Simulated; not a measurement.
The system is Hf.

```
CELL_PARAMETERS angstrom
0.00000 2.22000 2.22000
2.22000 0.00000 2.22000
2.22000 2.22000 0.00000
ATOMIC_POSITIONS crystal
Hf 0.00000 0.00000 0.00000
```

This isn't the form of Hf at room conditions, which is hcp.

Base run:

| Item | Value |
| --- | --- |
| Program | unnamed code |
| Functional | r2SCAN |
| Potentials or basis | all-electron LAPW, scalar-relativistic |
| Cutoff | 211 eV (chosen from the basis error) |
| Basis error allowed | 0.001 eV/atom |
| k mesh | 10 × 10 × 10 |
| Occupations | fermi-dirac, width 0.05 eV |
| Spin | no spin polarisation |

Its results: pressure 2.5 GPa.

Q: The run is repeated on the same cell with these changes: functional from r2SCAN to PBEsol. What comes out?

A: Pressure -1.7 GPa.

Timing: of two timed runs behind this, the shorter took 7.3 s of wall time and the longer 8.2 s, on one thread of AMD EPYC 7R13 (Zen 3) or Intel Xeon Platinum 8488C (Sapphire Rapids). Shared hosts; development build.
